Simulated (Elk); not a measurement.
Core levels of V

```
V
1.0
     2.60429    0.00000    0.00000
    -1.30215    2.25538    0.00000
     0.00000    0.00000    4.72334
V
2
Direct
  0.66667 0.33333 0.75000
  0.33333 0.66667 0.25000
```

Atom numbers follow the list: V1, V2.

Structure from Materials Project entry mp-2647074 (possibly hypothetical), not relaxed further.

All numbers below come from DFT, PBE, all-electron APW+lo, Dirac cores, scalar-relativistic bands (Elk 11.2.3 with local patches).

Settings: a Γ-centred 14×14×7 k mesh, Fermi–Dirac smearing of 0.0272 eV, R·Kmax = 8 on the mean sphere radius, lmax = 10, no spin polarisation; no run of a second program bears this one out, and levels, gaps and moments can depend on Elk's basis and start.

Levels are Kohn–Sham eigenvalues in eV below the Fermi level. Cores are solved by the Dirac equation on point nuclei, without Breit or QED terms; the bands are scalar-relativistic. These are initial-state values: measured binding energies are usually larger (except deep s levels of the heaviest atoms), while splittings and shifts carry over better.

(1) List the core levels of V1.

(2) What are the spin–orbit splittings of the core shells of V1?

Shifts from these values (positive: deeper below the Fermi level) under changes of the run:

```csv
change,V1 1s (eV),V1 2p3/2 (eV)
functional LDA,?,?
functional revPBE,+0.63,+0.01
volume scaled by 1.05,+0.12,+0.12
volume scaled by 0.94,-0.17,-0.16
volume scaled by 0.98,-0.05,-0.05
volume scaled by 1.01,+0.03,+0.02
volume scaled by 1.04,+0.10,+0.09
volume scaled by 0.96,-0.11,-0.10
volume scaled by 0.99,-0.03,-0.03
volume scaled by 1.02,+0.05,+0.05
volume scaled by 1.06,+0.15,+0.14
```

(3) What belongs in the row "functional LDA", column "V1 1s (eV)"?

(4) Give the missing entry: row "functional LDA", column "V1 2p3/2 (eV)".

Answers

(1) 1s 5357.4, 2s 596.35, 2p1/2 501.60, 2p3/2 494.50.

(2) 2p 7.1 eV.

(3) -13.73.

(4) -0.57.

Time and hardware: 12 timed runs behind this (inputs of 2 atoms) took 45 to 84 s of wall time each (median 54 s), on one thread of Arm Neoverse N1 (where recorded). Launch command of the longest: `OMP_NUM_THREADS=1 elk`. Some hosts were shared with other jobs, which can slow a run.
